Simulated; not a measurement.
# HfS2 (P-3m1): settings compared, part 2 of 2

Earlier steps stand in the parts before.

## Step 4: Single point, LDA, 21.77 Å³/atom (volume scaled by 0.94)

Input file input.yaml:

```yaml
crystal:
  lattice:
    - [3.5653644711, 0.0, 0.0]
    - [-1.7826822356, 3.0876962057, 0.0]
    - [0.0, 0.0, 5.9319448761]
  atoms:
    - { symbol: Hf, position: [0.0, 0.0, 0.0] }
    - { symbol: S, position: [0.3333333333, 0.6666666667, 0.23604795] }
    - { symbol: S, position: [0.6666666667, 0.3333333333, 0.76395205] }
hamiltonian:
  xc: lda
  pseudopotentials: { kind: paw }
kpoints:
  mp_grid: { grid: [8, 8, 5] }
scf:
  occupations: { method: fermi_dirac, width: 0.05 }
output:
  forces: true
  stress: true
  eigenvalues: true
```

Run with:

```console
> dft run input.yaml --threads 2 --pin off --max-ram 5632MiB --backend cpu --events-out ev --progress --plain --runs-dir out
```

Run time: 1.2 s. Hardware: 2 threads of Intel Xeon Platinum 8488C (Sapphire Rapids), shared host; peak memory 0.41 GiB.

It converged, with:

```
Free energy            : -17220.6408 eV
Pressure               : 2.2 GPa
Largest force          : 0.581 eV/Å
Band gap on the k mesh : 0.97 eV, indirect (least direct gap 1.72 eV)
```

Caveat: odd divisions of the mesh miss points on the zone boundary, where band edges often lie, so the gap on the mesh can be too wide; spin-orbit coupling is left out, which moves the levels of the heavy elements; the PAW data sets come from PBE, with cores solved anew for the run's functional, which leaves a small shift of forces and pressure.

## Step 5: Single point, LDA, 22.23 Å³/atom (volume scaled by 0.96)

input.yaml: that of step 4 with these lines changed.

```diff
@@ -2,5 +2,5 @@
   lattice:
-    - [3.5653644711, 0.0, 0.0]
-    - [-1.7826822356, 3.0876962057, 0.0]
-    - [0.0, 0.0, 5.9319448761]
+    - [3.5904734989, 0.0, 0.0]
+    - [-1.7952367494, 3.1094412616, 0.0]
+    - [0.0, 0.0, 5.9737205122]
   atoms:
```

Run with:

```console
> dft run input.yaml --threads 2 --pin off --max-ram 5632MiB --backend cpu --events-out ev --progress --plain --runs-dir out
```

Run time: 1.5 s. Hardware: 2 threads of Intel Xeon Platinum 8488C (Sapphire Rapids), shared host; peak memory 0.42 GiB.

The run converged. Its results:

```
Free energy            : -17220.6497 eV
Pressure               : -0.1 GPa
Largest force          : 0.297 eV/Å
Band gap on the k mesh : 1.00 eV, indirect (least direct gap 1.73 eV)
```

Caveat: odd divisions of the mesh miss points on the zone boundary, where band edges often lie, so the gap on the mesh can be too wide; spin-orbit coupling is left out, which moves the levels of the heavy elements; the PAW data sets come from PBE, with cores solved anew for the run's functional, which leaves a small shift of forces and pressure.

## Step 6: Single point, LDA, 22.69 Å³/atom (volume scaled by 0.98)

input.yaml: that of step 5 with these lines changed.

```diff
@@ -2,5 +2,5 @@
   lattice:
-    - [3.5904734989, 0.0, 0.0]
-    - [-1.7952367494, 3.1094412616, 0.0]
-    - [0.0, 0.0, 5.9737205122]
+    - [3.6152361676, 0.0, 0.0]
+    - [-1.8076180838, 3.1308863618, 0.0]
+    - [0.0, 0.0, 6.0149198866]
   atoms:
@@ -20 +20,5 @@
   eigenvalues: true
+  write_density: true
+  write_potential: true
+  elf: true
+  volumetric_format: npy
```

Potentials or basis: built-in PAW.

Run with:

```console
> dft run input.yaml --threads 2 --pin off --max-ram 5632MiB --backend cpu --events-out ev --progress --plain --runs-dir out
```

It took 1.7 s on 2 threads of Intel Xeon Platinum 8488C (Sapphire Rapids), shared host; peak memory 0.43 GiB.

The run converged. Its results:

```
Free energy            : -17220.6401 eV
Pressure               : -2.1 GPa
Largest force          : 0.033 eV/Å
Band gap on the k mesh : 1.02 eV, indirect (least direct gap 1.75 eV)
```

Caveat: odd divisions of the mesh miss points on the zone boundary, where band edges often lie, so the gap on the mesh can be too wide; spin-orbit coupling is left out, which moves the levels of the heavy elements; the PAW data sets come from PBE, with cores solved anew for the run's functional, which leaves a small shift of forces and pressure.

## Step 7: Single point, LDA, 23.16 Å³/atom

input.yaml: that of step 6 with these lines changed.

```diff
@@ -2,5 +2,5 @@
   lattice:
-    - [3.6152361676, 0.0, 0.0]
-    - [-1.8076180838, 3.1308863618, 0.0]
-    - [0.0, 0.0, 6.0149198866]
+    - [3.63966418, 0.0, 0.0]
+    - [-1.81983209, 3.1520416411, 0.0]
+    - [0.0, 0.0, 6.05556247]
   atoms:
```

Run with:

```console
> dft run input.yaml --threads 2 --pin off --max-ram 5632MiB --backend cpu --events-out ev --progress --plain --runs-dir out
```

Run time: 1.8 s. Hardware: 2 threads of Intel Xeon Platinum 8488C (Sapphire Rapids), shared host; peak memory 0.42 GiB.

Results (log left out):

* Free energy: -17220.6138 eV
* Pressure: -3.9 GPa
* Largest force: 0.212 eV/Å
* Band gap on the k mesh: 1.04 eV, indirect (least direct gap 1.76 eV)

Caveat: odd divisions of the mesh miss points on the zone boundary, where band edges often lie, so the gap on the mesh can be too wide; spin-orbit coupling is left out, which moves the levels of the heavy elements; the PAW data sets come from PBE, with cores solved anew for the run's functional, which leaves a small shift of forces and pressure.

## Step 8: Single point, LDA, 23.62 Å³/atom (volume scaled by 1.02)

input.yaml: that of step 7 with these lines changed.

```diff
@@ -2,5 +2,5 @@
   lattice:
-    - [3.63966418, 0.0, 0.0]
-    - [-1.81983209, 3.1520416411, 0.0]
-    - [0.0, 0.0, 6.05556247]
+    - [3.6637686188, 0.0, 0.0]
+    - [-1.8318843094, 3.1729166974, 0.0]
+    - [0.0, 0.0, 6.0956667015]
   atoms:
```

Run with:

```console
> dft run input.yaml --threads 2 --pin off --max-ram 5632MiB --backend cpu --events-out ev --progress --plain --runs-dir out
```

It took 1.9 s on 2 threads of Intel Xeon Platinum 8488C (Sapphire Rapids), shared host; peak memory 0.43 GiB.

Results (log left out):

| Property | Result |
| --- | --- |
| Free energy | -17220.5725 eV |
| Pressure | -5.6 GPa |
| Largest force | 0.440 eV/Å |
| Band gap on the k mesh | 1.06 eV, indirect (least direct gap 1.76 eV) |

Caveat: odd divisions of the mesh miss points on the zone boundary, where band edges often lie, so the gap on the mesh can be too wide; spin-orbit coupling is left out, which moves the levels of the heavy elements; the PAW data sets come from PBE, with cores solved anew for the run's functional, which leaves a small shift of forces and pressure.

## Step 9: Single point, LDA, 24.08 Å³/atom (volume scaled by 1.04)

input.yaml: that of step 8 with these lines changed.

```diff
@@ -2,5 +2,5 @@
   lattice:
-    - [3.6637686188, 0.0, 0.0]
-    - [-1.8318843094, 3.1729166974, 0.0]
-    - [0.0, 0.0, 6.0956667015]
+    - [3.6875599907, 0.0, 0.0]
+    - [-1.8437799954, 3.1935206299, 0.0]
+    - [0.0, 0.0, 6.1352500619]
   atoms:
```

Potentials or basis: built-in PAW.

Run with:

```console
> dft run input.yaml --threads 2 --pin off --max-ram 5632MiB --backend cpu --events-out ev --progress --plain --runs-dir out
```

It took 2.3 s on 2 threads of Intel Xeon Platinum 8488C (Sapphire Rapids), shared host; peak memory 0.43 GiB.

The run converged. Its results:

```yaml
Free_energy: -17220.5177 eV
Pressure: -7.0 GPa
Largest_force: 0.652 eV/Å
Band_gap_on_the_k_mesh: 1.08 eV, indirect (least direct gap 1.77 eV)
```

Caveat: odd divisions of the mesh miss points on the zone boundary, where band edges often lie, so the gap on the mesh can be too wide; spin-orbit coupling is left out, which moves the levels of the heavy elements; the PAW data sets come from PBE, with cores solved anew for the run's functional, which leaves a small shift of forces and pressure.

## Step 10: Single point, LDA, 24.55 Å³/atom (volume scaled by 1.06)

input.yaml: that of step 9 with these lines changed.

```diff
@@ -2,5 +2,5 @@
   lattice:
-    - [3.6875599907, 0.0, 0.0]
-    - [-1.8437799954, 3.1935206299, 0.0]
-    - [0.0, 0.0, 6.1352500619]
+    - [3.7110482672, 0.0, 0.0]
+    - [-1.8555241336, 3.2138620741, 0.0]
+    - [0.0, 0.0, 6.1743291414]
   atoms:
@@ -20,5 +20 @@
   eigenvalues: true
-  write_density: true
-  write_potential: true
-  elf: true
-  volumetric_format: npy
```

Run with:

```console
> dft run input.yaml --threads 2 --pin off --max-ram 5632MiB --backend cpu --events-out ev --progress --plain --runs-dir out
```

It took 1.4 s on 2 threads of Intel Xeon Platinum 8488C (Sapphire Rapids), shared host; peak memory 0.43 GiB.

The run converged. Its results:

```yaml
Free_energy: -17220.4508 eV
Pressure: -8.4 GPa
Largest_force: 0.848 eV/Å
Band_gap_on_the_k_mesh: 1.10 eV, indirect (least direct gap 1.77 eV)
```

Caveat: odd divisions of the mesh miss points on the zone boundary, where band edges often lie, so the gap on the mesh can be too wide; spin-orbit coupling is left out, which moves the levels of the heavy elements; the PAW data sets come from PBE, with cores solved anew for the run's functional, which leaves a small shift of forces and pressure.

## Step 11: Equation of state, LDA

No new run: the results of the series are fitted here.

Results:

- Equilibrium volume: 22.21 Å³/atom
- Bulk modulus at fixed shape and positions: 103 GPa
- Pressure derivative of the bulk modulus: 4.0

Energy against volume, from the lowest point:
```
volume (Å³/atom)  energy (meV/atom)
          21.768               2.96
          22.231               0.00
          22.694               3.20
          23.157              11.96
          23.620              25.72
          24.084              43.98
          24.547              66.30
```

Caveat: the cell was scaled at fixed shape and fractional positions, which overstates the stiffness of a crystal with free parameters, most of all of layers and chains.

## Step 12: Summary

```csv
task,level,points for each segment of the path,gap on the mesh (eV),pressure (GPa),largest force (eV/Å)
band structure,LDA,14,1.04,-3.9,0.21
band structure,PBE,14,1.20,1.9,0.22
equation of state,LDA,-,-,-,-
```

Alike in all rows: potentials or basis built-in PAW; no spin polarisation; cell as given; k mesh 8 × 8 × 5; cutoff (eV) 420; smearing fermi-dirac 0.05 eV.

Caveats: spin-orbit coupling is left out, which moves the levels of the heavy elements (some runs); the PAW data sets come from PBE, with cores solved anew for the run's functional, which leaves a small shift of forces and pressure (some runs); this functional lacks dispersion, which binds the layers, so the pressure and a relaxed spacing across them are unreliable (some runs); the cell was scaled at fixed shape and fractional positions, which overstates the stiffness of a crystal with free parameters, most of all of layers and chains (some runs).

Absolute energies hang on the potentials; compare differences alone.

## Step 13: Against experiment

Step 2. Measured gap of HfS2: 1.96 eV (indirect; quoted in “Stress-Tuned Optical Transitions in Layered 1T-MX2 (M= Hf, Zr, Sn; X= S, Se) Crystals”, 2022, arxiv:2210.12074). This calculation gives 1.02 eV (-0.94 eV). Spin-orbit coupling on Hf is left out. The value is that of LDA, without temperature or zero-point motion. Semilocal functionals fall short of measured gaps as a rule. The cell is a database's relaxed one, not the measured one, which moves gaps too.

Step 3. Measured gap of HfS2: 1.96 eV (indirect; quoted in “Stress-Tuned Optical Transitions in Layered 1T-MX2 (M=Hf, Zr, Sn; X=S, Se) Crystals”, 2022, pmc:9565717). This calculation gives 1.18 eV (-0.78 eV). Spin-orbit coupling on Hf is left out. The value is that of PBE, without temperature or zero-point motion. Semilocal functionals fall short of measured gaps as a rule. The cell is a database's relaxed one, not the measured one, which moves gaps too.
